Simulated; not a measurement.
Band structure of TaN

```xyz
2
Lattice="2.9399 0.0000 0.0000 -1.4700 2.5461 0.0000 0.0000 0.0000 2.8902" Properties=species:S:1:pos:R:3 pbc="T T T"
Ta    0.0000    0.0000    1.4451
N     1.4700    0.8487    0.0000
```

Atoms are numbered in the order listed.

The cell is the one relaxed in the Materials Project (mp-1459), not relaxed further here; entries there can be hypothetical.

No spin–orbit coupling, which matters for the heavy atoms here.

The calculation used an electronic-structure code, DFT, r2SCAN, all-electron LAPW, scalar-relativistic.

The runs use a Γ-centred 13×13×11 k mesh, Fermi–Dirac smearing of 0.05 eV, basis error target 1 meV/atom, no spin polarisation.

Points in fractions of the reciprocal vectors of this cell: Γ (0, 0, 0), M (0.5, 0, 0), K (0.333, 0.333, 0), A (0, 0, 0.5), L (0.5, 0, 0.5), H (0.333, 0.333, 0.5). The path joins them by straight lines in the order Γ–M–K–Γ–A–L–H–A–L; legs that retrace an earlier one aren't tabulated. Energies are in eV from the Fermi level.

(1) Metal or insulator at this level of theory?

(2) Tabulate bands 22 to 28, counted from the lowest band of the run, along the path.

## Answers

(1) No gap opens: metallic or semimetallic.

(2) 
```
k (1/Å)  point  band 22  band 23  band 24  band 25  band 26  band 27  band 28
   0.00      Γ    -4.81    -4.81    -4.39    -3.17     2.44     3.69     3.69
   0.31           -5.66    -4.57    -3.98    -3.60     3.02     3.61     3.75
   0.62           -7.11    -4.47    -4.03    -3.29     2.26     3.68     4.12
   0.93           -8.19    -5.18    -3.57    -3.34     3.09     3.34     4.91
   1.23      M    -8.59    -5.45    -3.60    -3.40     3.20     4.12     5.42
   1.41           -8.50    -5.44    -4.26    -2.71     2.71     3.85     4.68
   1.59           -8.27    -5.43    -5.02    -1.76     1.95     2.97     3.84
   1.77           -7.97    -5.68    -5.42    -0.66     1.41     2.00     3.13
   1.95      K    -7.83    -5.97    -5.42     0.01     1.23     1.59     2.67
   2.30           -7.99    -5.30    -5.16    -1.28     1.29     1.83     4.56
   2.66           -7.36    -4.70    -4.27    -2.80     1.68     3.04     4.65
   3.01           -5.86    -4.51    -3.86    -3.73     2.85     3.79     3.92
   3.37      Γ    -4.81    -4.81    -4.39    -3.17     2.44     3.69     3.69
   3.64           -5.51    -4.68    -4.68    -2.21     2.29     2.29     3.00
   3.91           -7.34    -4.36    -4.36    -0.45     0.88     0.88     4.32
   4.19           -8.97    -4.05    -4.05     0.09     0.09     1.46     4.05
   4.46      A    -9.69    -3.94    -3.94    -0.10    -0.10     2.31     3.60
   4.77           -9.22    -4.32    -4.32    -1.02     0.46     3.25     3.37
   5.08           -8.24    -5.24    -5.08    -1.80     2.04     3.48     4.51
   5.38           -7.69    -6.11    -5.69    -1.24     4.06     4.18     5.54
   5.69      L    -7.62    -6.45    -5.91    -0.54     4.42     5.46     6.05
   5.87           -7.49    -7.08    -5.31    -0.61     4.45     5.54     6.09
   6.05           -7.80    -7.21    -4.67    -0.70     4.52     5.49     6.35
   6.23           -8.28    -6.94    -4.29    -0.65     4.64     5.23     6.74
   6.40      H    -8.45    -6.84    -4.17    -0.55     4.70     5.07     6.91
   6.76           -7.81    -7.11    -4.40    -1.25     4.33     5.08     6.08
   7.12           -7.88    -6.24    -4.57    -1.97     2.81     3.58     4.85
   7.47           -9.08    -4.59    -4.28    -1.22     0.66     3.33     3.46
   7.83      A    -9.69    -3.94    -3.94    -0.10    -0.10     2.31     3.60
```

Cost: the run behind this (2 atoms in its input) took 2 min on one thread (processor not recorded). The program was a development build.
